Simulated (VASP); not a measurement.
Runs of VASP 6.6.1 on CsH. It takes space group Fm-3m (No. 225, cubic). The conventional cell has a = 6.376 Å, b = 6.376 Å, c = 6.376 Å, α = 90.00°, β = 90.00°, γ = 90.00°. Around Cs (site symmetry m-3m) lie 6 H at 3.19 Å. H (site symmetry m-3m) has 6 Cs at 3.19 Å as nearest neighbours. 

```tsv
task	level	potentials or basis	cell	k mesh for the DOS	occupations for the DOS	gap on the mesh (eV)	pressure (GPa)
electric field gradients	PBE	VASP PAW PBE potentials, release 64 (Cs_sv, H)	as given	-	-	2.31	0.3
single point	PBE	VASP PAW PBE potentials, release 64 (Cs_sv, H)	volume scaled by 1.025	-	-	(a)	0.0
electric field gradients	LDA	VASP PAW LDA potentials, release 64 (Cs_sv, H)	as given	-	-	(b)	-1.2
electric field gradients	PBE	VASP PAW PBE potentials, release 64 (Cs_sv, H)	volume scaled by 0.95, crystal datasets	-	-	2.25	0.9
single point	PBE	VASP PAW PBE potentials, release 64 (Cs_sv, H)	as given	-	-	2.31	0.3
```

Alike in all rows: no spin polarisation; k mesh 8 × 8 × 8; cutoff (eV) 520; smearing fermi-dirac 0.03 eV.

Estimate the missing entries.

(a) 2.34; (b) 1.94.

Caveats: spin-orbit coupling is left out, which moves the levels of the heavy elements.

A k mesh can miss the band edges, and the runs leave out spin-orbit coupling on Cs.

Timing: 5 timed runs behind this (inputs of 2 atoms) took 16 to 25 s of wall time each (median 18 s), on one MPI rank of AMD EPYC 9R45 (Zen 5) or Intel Xeon Platinum 8559C (Emerald Rapids). Launch command: `mpirun -np 1 vasp_std > vasp.out`. The hosts were shared, so the times are rough.
